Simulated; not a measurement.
Energy landscape near a SrAlGeH structure

The calculation used an electronic-structure code, DFT PBEsol, scalar-relativistic, plane waves, PAW.

Settings: cutoff 420 eV, Γ-centred mesh 9×9×8 on the computed 4-atom cell, Gaussian smearing of 0.05 eV; no spin polarisation.

Reference cell:

```yaml
crystal:
  lattice:
    - [4.26579, 0.00000, 0.00000]
    - [-2.13290, 3.69428, 0.00000]
    - [0.00000, 0.00000, 4.96727]
  atoms:
    - { symbol: Sr, position: [0.33333, 0.66667, 0.00460] }
    - { symbol: Al, position: [0.00000, 0.00000, 0.45805] }
    - { symbol: Ge, position: [0.66667, 0.33333, 0.56130] }
    - { symbol: H, position: [0.00000, 0.00000, 0.10525] }
```

Each variant moves atoms of this cell by the vectors given, if any (Å), and then applies a symmetric strain (tensor components, Cartesian axes). The reference cell isn't relaxed at this level. Energies are per atom at zero smearing, counted from the lowest variant. Pressure is positive in compression.

1. strain (xx yy zz yz xz xy, %) 0.76 0.76 -0.74 0.00 0.00 0.00; moves: Sr1 (0.000, 0.000, -0.056); Al2 (0.000, 0.000, 0.188); Ge3 (0.000, 0.000, -0.212); H4 (0.000, 0.000, 0.080)
2. strain (xx yy zz yz xz xy, %) 3.05 2.49 3.43 0.26 -0.21 -0.05; moves: Sr1 (-0.156, -0.023, 0.107); Al2 (0.138, 0.029, 0.051); Ge3 (-0.081, -0.024, -0.050); H4 (0.100, 0.017, -0.107)
3. strain (xx yy zz yz xz xy, %) 4.22 4.22 5.72 0.00 0.00 0.00; moves: Sr1 (0.000, 0.000, -0.010); Al2 (0.000, 0.000, -0.026); Ge3 (0.000, 0.000, -0.015); H4 (0.000, 0.000, 0.051)

```
result  ΔE (meV/atom) P (GPa) largest force (eV/Å) gap on mesh (eV)
     A           93.6    -4.64                  2.05              0.09
     B           44.3    -6.69                  0.09              0.68
     C            0.0    -2.51                  0.76              0.42
```

Which variant gave which result?

A is 2, B is 3, C is 1. The pressure falls as the cell grows: from the smallest volume to the largest the variants are 1, 2, 3.

An odd mesh misses points on the zone edge, so a gap read on it can be too wide.

Cost: 3 timed runs behind this (PBEsol single point; inputs of 4 atoms) took 24 s to 2.4 min of wall time each, on one thread (processor not recorded). Launch command: `dft run input.yaml --threads 1 --pin off --max-ram 1331MiB --backend cpu --events-out ev --progress --plain --runs-dir out`. The program was a development build.
